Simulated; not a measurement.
A run of the program is set up as follows.

The input input.yaml:

```yaml
crystal:
  lattice:
    - [3.239, 0.0, 0.0]
    - [0.0, 3.239, 0.0]
    - [0.0, 0.0, 3.239]
  atoms:
    - { symbol: Os, position: [0.5, 0.5, 0.5] }
    - { symbol: Hf, position: [0.0, 0.0, 0.0] }
hamiltonian:
  xc: pbe
  pseudopotentials: { kind: paw }
kpoints:
  mp_grid: { grid: [8, 8, 8] }
scf:
  occupations: { method: fermi_dirac, width: 0.05 }
output:
  forces: true
  stress: true
  eigenvalues: true
  write_density: true
  write_potential: true
  elf: true
  volumetric_format: npy
```

Potentials or basis: built-in PAW.

The run is started by

```sh
$ dft run input.yaml --threads 2 --pin off --max-ram 5120MiB --backend cpu --events-out ev --progress --plain --runs-dir out
```

Problem. Estimate the band gap on the k mesh.

Solution. None (metal or under the smearing width).

Problem. Estimate the pressure.

Solution. 4.5 GPa.

The run has no spin-orbit coupling, so splittings on Hf, Os are missing.

Timing: the PBE single point behind this (2 atoms in its input) needed 1.1 s of wall time on 2 threads of Intel Xeon Platinum 8488C (Sapphire Rapids), with a peak memory of 0.43 GiB. The host was shared with other jobs. The program was a development build.
